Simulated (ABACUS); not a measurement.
# HoHg: single point with PBE

Crystal: HoHg.

```
Hg Ho
1.0
     3.64600    0.00000    0.00000
     0.00000    3.64600    0.00000
     0.00000    0.00000    3.64600
Hg Ho
1 1
Cartesian
  -0.0266 -0.0141 -0.0266
  1.7866 1.8024 1.7473
```

The cell isn't the ideal one: atoms moved at random, drawn with an rms of 0.05 Å.

* Program: ABACUS 3.10.1
* Task: single point
* Functional: PBE
* Potentials or basis: PseudoDojo NC SR 0.4.1 PBE standard, lanthanides 3+ (f in core)
* Cutoff: 898 eV
* Density cutoff: 3592 eV
* Basis: plane waves
* k mesh: 7 × 7 × 7
* Occupations: fermi-dirac, width 0.05 eV
* Spin: collinear spin, ferromagnetic start
* Starting moments: [1.0, 1.0] μB
* Radial cutoff of the potentials (pseudo_rcut): 10 bohr
* SCF threshold on the density: 1e-08
* Max SCF steps: 100
* Eigensolver: dav
* Mixing: broyden
* Mixing share: 0.4
* Symmetry key: 1

```
Largest force          : 0.151 eV/Å
Band gap on the k mesh : none (metal or under the smearing width)
Net moment             : 0.00 μB per cell
Absolute moment        : 0.00 μB per cell
```

Forces on the atoms (eV/Å):
```
Hg  -0.029 -0.020 -0.147
Ho   0.029  0.020  0.147
```

Levels at points of the mesh, in eV from the Fermi level:
Spin up:
| k point | band 12 | band 13 | band 14 | band 15 | band 16 | band 17 | band 18 | band 19 | band 20 |
| --- | --- | --- | --- | --- | --- | --- | --- | --- | --- |
| (0.00, 0.00, 0.00) | -7.26 | -7.26 | -7.26 | 0.28 | 0.29 | 4.27 | 4.27 | 4.28 | 4.66 |
Spin down:
```csv
k point,band 12,band 13,band 14,band 15,band 16,band 17,band 18,band 19,band 20
"(0.00, 0.00, 0.00)",-7.26,-7.26,-7.26,0.28,0.29,4.27,4.27,4.28,4.66
```

Run time: 71 s on 4 MPI ranks on Intel(R) Xeon(R) 6975P-C (Granite Rapids) (shared host), peak memory 0.72 GiB a rank.

Caveat: the magnetic or orbital state may not be the lowest; all typed moments are zero, and the program then starts from 1 μB on every atom; the 4f electrons are frozen in the core as for a trivalent ion, so they carry no moment and show no levels. The state reached can hang on the start; a lower one may exist.
